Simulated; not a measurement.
A 16-atom cell of CdSb2Se3Br2 (C2/m) from a materials database at its r2SCAN+rVV10 geometry, run in a PAW code at 4 levels of theory. No magnetic order and no zero-point or thermal motion.

The PBE+SOC input:
```yaml
crystal:
  lattice:
    - [10.5591131202, -2.0146674343, 0.1763152435]
    - [10.5591131202, 2.0146674343, 0.1763152435]
    - [-6.1654831437, 0.0, 10.5598747565]
  atoms:
    - { symbol: Cd, position: [0.6508934784, 0.6508934784, 0.4513808938] }
    - { symbol: Cd, position: [0.3491065216, 0.3491065216, 0.5486191062] }
    - { symbol: Sb, position: [0.9539583512, 0.9539583512, 0.2174543306] }
    - { symbol: Sb, position: [0.0460416488, 0.0460416488, 0.7825456694] }
    - { symbol: Sb, position: [0.2950042, 0.2950042, 0.9084129399] }
    - { symbol: Sb, position: [0.7049958, 0.7049958, 0.0915870601] }
    - { symbol: Se, position: [0.5388065191, 0.5388065191, 0.214920433] }
    - { symbol: Se, position: [0.1003362722, 0.1003362722, 0.0259590577] }
    - { symbol: Se, position: [0.4611934809, 0.4611934809, 0.785079567] }
    - { symbol: Se, position: [0.3208204024, 0.3208204024, 0.1383172005] }
    - { symbol: Se, position: [0.8996637278, 0.8996637278, 0.9740409423] }
    - { symbol: Se, position: [0.6791795976, 0.6791795976, 0.8616827995] }
    - { symbol: Br, position: [0.895336075, 0.895336075, 0.4542280165] }
    - { symbol: Br, position: [0.104663925, 0.104663925, 0.5457719835] }
    - { symbol: Br, position: [0.7885211652, 0.7885211652, 0.6490205218] }
    - { symbol: Br, position: [0.2114788348, 0.2114788348, 0.3509794782] }
kpoints:
  mp_grid: { grid: [6, 6, 4] }
  band_path:
    path:
      - [0.0, 0.0, 0.0]
      - [-0.261969019, 0.261969019, 0.0]
      - [-0.738030981, -0.261969019, 0.0]
      - [-0.5, -0.5, 0.0]
      - [-0.5, -0.5, 0.5]
      - [-0.7481554034, -0.2518445966, 0.5]
      - [-0.2518445966, 0.2518445966, 0.5]
      - [0.0, 0.0, 0.5]
      - [-0.5, 0.0, 0.5]
      - [0.1875, 0.1875, 0.265625]
      - [0.286458, 0.286458, 0.408854]
      - [0.3333333333, 0.3333333333, 0.25]
    npoints: 1
hamiltonian:
  xc: pbe
scf:
  occupations: { method: fermi_dirac, width: 0.02 }
  n_extra_bands: 16
magnetization:
  noncollinear: true
  spin_orbit: true
output:
  forces: true
  stress: true
  eigenvalues: true
```

Main results, then, where recorded, the levels near the gap in eV from the Fermi energy (columns number the bands from 0), one row a point of the path (Γ, C, C₂, Y₂, M₂, D, D₂, A, L₂, (0.188, 0.188, 0.266), (0.286, 0.286, 0.409), (1/3, 1/3, 1/4)):
```
Crystal: 16 atoms, lattice volume = 453.663 Å³
Symmetry: 4 space group operations + 4 with time reversal
Magnetic group: BNS 12.59 (UNI 66)
```
```
Basis set: ecut = 420 eV, 8891 PW (Γ), FFT grids on a1−a2, a2, a1+a3
k-points: 47 of 144
SCF converged after 11 iterations
Free energy (F): -86419.247130 eV
Fermi energy:    7.437286 eV
--- Forces (eV/Å), atoms counted from 1 ---
  atom   1  Cd    -0.03625      0.00000    -0.00505
  atom   2  Cd      0.03625      0.00000      0.00505
  atom   3  Sb    -0.23651      0.00000      0.17251
  atom   4  Sb      0.23651      0.00000    -0.17251
  atom   5  Sb    -0.03468      0.00000    -0.16318
  atom   6  Sb      0.03468      0.00000      0.16318
  atom   7  Se      0.14390      0.00000    -0.08350
  atom   8  Se    -0.16298      0.00000      0.14015
  atom   9  Se    -0.14390      0.00000      0.08350
  atom  10  Se    -0.01041      0.00000      0.20589
  atom  11  Se      0.16298      0.00000    -0.14015
  atom  12  Se      0.01041      0.00000    -0.20589
  atom  13  Br      0.11694      0.00000    -0.04413
  atom  14  Br    -0.11694      0.00000      0.04413
  atom  15  Br    -0.02544      0.00000      0.11736
  atom  16  Br      0.02544      0.00000    -0.11736
--- Stress (GPa, compression-positive) ---
        2.110045       0.000000      -0.110782
        0.000000       2.171907       0.000000
       -0.110782       0.000000       2.212181
  P = ⅓ Tr σ = 2.1647 GPa (21.647 kbar)
```

With PBE+SOC the valence top lies at k = (0.188, 0.188, 0.266) and the conduction bottom at k = (0.286, 0.286, 0.409), 1.02 eV higher; the smallest vertical gap, at k = (0.286, 0.286, 0.409), is 1.05 eV.

r2SCAN. Against the first input these blocks differ (the band path and keys that only write files left aside):
```yaml
hamiltonian:
  xc: r2scan
scf:
  occupations: { method: fixed }
  n_extra_bands: 8
```
(magnetization left out)

```
Basis set: ecut = 500 eV, 11563 PW (Γ), FFT grids on a1−a2, a2, a1+a3
k-points: 47 of 144
SCF converged after 9 iterations
Free energy (F): -86582.365793 eV
Fermi energy:    6.683492 eV
--- Forces (eV/Å), atoms counted from 1 ---
  atom   1  Cd    -0.01066      0.00000      0.00186
  atom   2  Cd      0.01066      0.00000    -0.00186
  atom   3  Sb      0.02634      0.00000    -0.02282
  atom   4  Sb    -0.02634      0.00000      0.02282
  atom   5  Sb    -0.00075      0.00000      0.03248
  atom   6  Sb      0.00075      0.00000    -0.03248
  atom   7  Se    -0.03557      0.00000      0.01250
  atom   8  Se      0.02851      0.00000    -0.01431
  atom   9  Se      0.03557      0.00000    -0.01250
  atom  10  Se      0.00316      0.00000    -0.02335
  atom  11  Se    -0.02851      0.00000      0.01431
  atom  12  Se    -0.00316      0.00000      0.02335
  atom  13  Br    -0.00374      0.00000      0.00996
  atom  14  Br      0.00374      0.00000    -0.00996
  atom  15  Br    -0.00019      0.00000    -0.00576
  atom  16  Br      0.00019      0.00000      0.00576
--- Stress (GPa, compression-positive) ---
        0.879334       0.000000      -0.001129
        0.000000       0.877651       0.000000
       -0.001130       0.000000       0.894647
  P = ⅓ Tr σ = 0.8839 GPa (8.839 kbar)
```
```tsv
band_108	band_109	band_110	band_111	band_112	band_113	band_114
-0.906	-0.551	-0.200	-0.073	1.585	1.780	2.371
-1.248	-1.159	-0.770	-0.532	2.308	2.419	2.651
-1.248	-1.159	-0.770	-0.532	2.308	2.419	2.651
-0.715	-0.511	-0.391	-0.190	1.385	1.953	2.007
-0.785	-0.440	-0.272	-0.210	1.469	1.701	2.112
-1.338	-1.095	-0.763	-0.549	2.171	2.356	2.621
-1.338	-1.095	-0.763	-0.549	2.171	2.356	2.621
-0.887	-0.518	-0.187	-0.040	1.512	1.697	1.952
-1.294	-1.238	-0.655	-0.522	2.284	2.419	2.493
-0.870	-0.564	-0.268	0.000	1.406	1.860	1.977
-0.885	-0.604	-0.208	-0.055	1.339	1.859	2.001
-0.855	-0.594	-0.285	-0.068	1.353	1.905	1.978
```

With r2SCAN the valence top lies at k = (0.188, 0.188, 0.266) and the conduction bottom at k = (0.286, 0.286, 0.409), 1.34 eV higher; the smallest vertical gap, at k = (0.286, 0.286, 0.409), is 1.39 eV. The mean pressure at these positions is +0.88 GPa, compression counted positive.

HSE06. Against the first input these blocks differ (the band path and keys that only write files left aside):
```yaml
kpoints:
  mp_grid: { grid: [4, 4, 2] }
hamiltonian:
  xc: hse06
scf:
  occupations: { method: fixed }
  n_extra_bands: 8
```
(magnetization left out)

```
Basis set: ecut = 420 eV, 8891 PW (Γ), FFT grids on a1−a2, a2, a1+a3
k-points: 14 of 32
Exchange kernel: α = 0.2500, screened, ω = 0.2079 Å⁻¹, Wigner–Seitz truncation, v(0) = 1043.0302 eV·Å³, q-mesh 4×4×2
hybrid outer 1: dexx = +8.117e-2 eV, tail = 6.65e-4 eV
hybrid outer 2: dexx = +1.178e-5 eV, tail = 2.66e-7 eV, Δε = 4.77e-3 eV, ΔF = 9.79e-3 eV/Å
hybrid outer 3: dexx = +8.147e-9 eV, tail = 7.90e-9 eV, Δε = 1.82e-4 eV, ΔF = 3.79e-4 eV/Å
hybrid SCF converged: 3 outer / 17 inner (+5 warm-up)
Free energy (F): -86442.725474 eV
Fermi energy:    6.456285 eV
--- Forces (eV/Å), atoms counted from 1 ---
  atom   1  Cd    -0.05454      0.00000      0.02783
  atom   2  Cd      0.05454      0.00000    -0.02783
  atom   3  Sb      0.14576      0.00000    -0.15019
  atom   4  Sb    -0.14576      0.00000      0.15019
  atom   5  Sb      0.01404      0.00000      0.22644
  atom   6  Sb    -0.01404      0.00000    -0.22644
  atom   7  Se    -0.21073      0.00000      0.00715
  atom   8  Se      0.18199      0.00000    -0.08281
  atom   9  Se      0.21073      0.00000    -0.00715
  atom  10  Se      0.04751      0.00000    -0.17135
  atom  11  Se    -0.18199      0.00000      0.08281
  atom  12  Se    -0.04751      0.00000      0.17135
  atom  13  Br    -0.02422      0.00000      0.05287
  atom  14  Br      0.02422      0.00000    -0.05287
  atom  15  Br    -0.01146      0.00000    -0.00777
  atom  16  Br      0.01146      0.00000      0.00777
--- Stress (GPa, compression-positive) ---
        0.447758       0.000000      -0.057518
        0.000000       0.501651       0.000000
       -0.057518       0.000000       0.485946
  P = ⅓ Tr σ = 0.4785 GPa (4.785 kbar)
```
```tsv
band_108	band_109	band_110	band_111	band_112	band_113	band_114
-0.952	-0.559	-0.168	-0.059	1.944	2.136	2.815
-1.385	-1.200	-0.824	-0.563	2.697	2.844	3.057
-1.385	-1.200	-0.824	-0.563	2.697	2.844	3.057
-0.748	-0.540	-0.356	-0.174	1.737	2.326	2.439
-0.824	-0.402	-0.270	-0.209	1.834	2.091	2.485
-1.423	-1.141	-0.815	-0.576	2.593	2.743	3.017
-1.423	-1.141	-0.815	-0.576	2.593	2.743	3.017
-0.930	-0.504	-0.180	-0.017	1.860	2.078	2.315
-1.341	-1.317	-0.688	-0.553	2.680	2.821	2.911
-0.910	-0.562	-0.274	0.033	1.750	2.253	2.358
-0.925	-0.602	-0.210	-0.024	1.687	2.273	2.365
-0.881	-0.588	-0.293	-0.037	1.700	2.319	2.352
```

With HSE06 the valence top lies at k = (0.188, 0.188, 0.266) and the conduction bottom at k = (0.286, 0.286, 0.409), 1.65 eV higher; the smallest vertical gap, at k = (0.286, 0.286, 0.409), is 1.71 eV. With the atoms held, the mean pressure is +0.5 GPa (compression positive). The stress of a hybrid is loosely converged here.

Question: In the first input these blocks are replaced (the band path and keys that only write files left aside):
```yaml
kpoints:
  mp_grid: { grid: [4, 4, 2] }
hamiltonian:
  xc: pbe0
scf:
  occupations: { method: fixed }
  n_extra_bands: 8
```
(magnetization left out)
What comes out?

Answer:
```
Basis set: ecut = 420 eV, 8891 PW (Γ), FFT grids on a1−a2, a2, a1+a3
k-points: 14 of 32
Exchange kernel: α = 0.2500, full range, Wigner–Seitz truncation, v(0) = 19330.0445 eV·Å³, q-mesh 4×4×2
hybrid outer 1: dexx = +1.219e-1 eV, tail = 8.13e-4 eV
hybrid outer 2: dexx = +1.604e-5 eV, tail = 3.90e-7 eV, Δε = 5.04e-3 eV, ΔF = 1.02e-2 eV/Å
hybrid outer 3: dexx = +2.615e-8 eV, tail = 1.43e-8 eV, Δε = 2.18e-4 eV, ΔF = 5.88e-4 eV/Å
hybrid SCF converged: 3 outer / 18 inner (+5 warm-up)
Free energy (F): -86437.423194 eV
Fermi energy:    6.148095 eV
--- Forces (eV/Å), atoms counted from 1 ---
  atom   1  Cd    -0.05513      0.00000      0.02928
  atom   2  Cd      0.05513      0.00000    -0.02928
  atom   3  Sb      0.18604      0.00000    -0.15241
  atom   4  Sb    -0.18604      0.00000      0.15241
  atom   5  Sb      0.02942      0.00000      0.24318
  atom   6  Sb    -0.02942      0.00000    -0.24318
  atom   7  Se    -0.22429      0.00000      0.01222
  atom   8  Se      0.19663      0.00000    -0.09349
  atom   9  Se      0.22429      0.00000    -0.01222
  atom  10  Se      0.04582      0.00000    -0.19782
  atom  11  Se    -0.19663      0.00000      0.09349
  atom  12  Se    -0.04582      0.00000      0.19782
  atom  13  Br    -0.03222      0.00000      0.05428
  atom  14  Br      0.03222      0.00000    -0.05428
  atom  15  Br    -0.01160      0.00000    -0.01347
  atom  16  Br      0.01160      0.00000      0.01347
--- Stress (GPa, compression-positive) ---
        0.398884       0.000000      -0.034354
        0.000000       0.433977       0.000000
       -0.034355       0.000000       0.386856
  P = ⅓ Tr σ = 0.4066 GPa (4.066 kbar)
```
```tsv
band_108	band_109	band_110	band_111	band_112	band_113	band_114
-0.990	-0.588	-0.180	-0.068	2.555	2.749	3.467
-1.446	-1.242	-0.862	-0.592	3.330	3.478	3.694
-1.446	-1.242	-0.862	-0.592	3.330	3.478	3.694
-0.791	-0.585	-0.359	-0.184	2.343	2.949	3.084
-0.873	-0.404	-0.303	-0.224	2.446	2.712	3.116
-1.466	-1.179	-0.853	-0.601	3.220	3.375	3.654
-1.466	-1.179	-0.853	-0.601	3.220	3.375	3.654
-0.966	-0.519	-0.190	-0.036	2.466	2.698	2.940
-1.379	-1.366	-0.715	-0.580	3.312	3.452	3.545
-0.946	-0.580	-0.305	0.031	2.351	2.880	2.988
-0.961	-0.621	-0.237	-0.028	2.289	2.908	2.992
-0.926	-0.607	-0.324	-0.038	2.301	2.951	2.984
```
The PBE0 gap is indirect, 2.26 eV (k = (0.188, 0.188, 0.266) to k = (0.286, 0.286, 0.409)), below the direct gap of 2.32 eV at k = (0.286, 0.286, 0.409). The mean stress, +0.4 GPa, is small, and the program warns that its thresholds are loose for a hybrid's stress.

Small level splittings and stresses of the hybrids carry the error of their coarser meshes.

Totals of different functionals, or with and without spin-orbit coupling, can't be compared.

Only the levels marked +SOC include spin-orbit coupling.

The meshes of the hybrids are coarse, so their gaps aren't converged to the digits shown.

Cost: 7 timed runs behind this (inputs of 16 atoms) took 17 s to 6.4 min of wall time each (median 75 s), on one NVIDIA H100 GPU, with 2 threads of AMD EPYC 7R13 (Zen 3). Of these: r2SCAN single point, 17 s; PBE band structure, 19 s; r2SCAN+rVV10 relaxation, 75 s; HSE06 single point, 6 min; PBE0 single point, 6.4 min. This isn't a like-for-like benchmark. The hosts were shared, so the times are rough. The program was a development build.
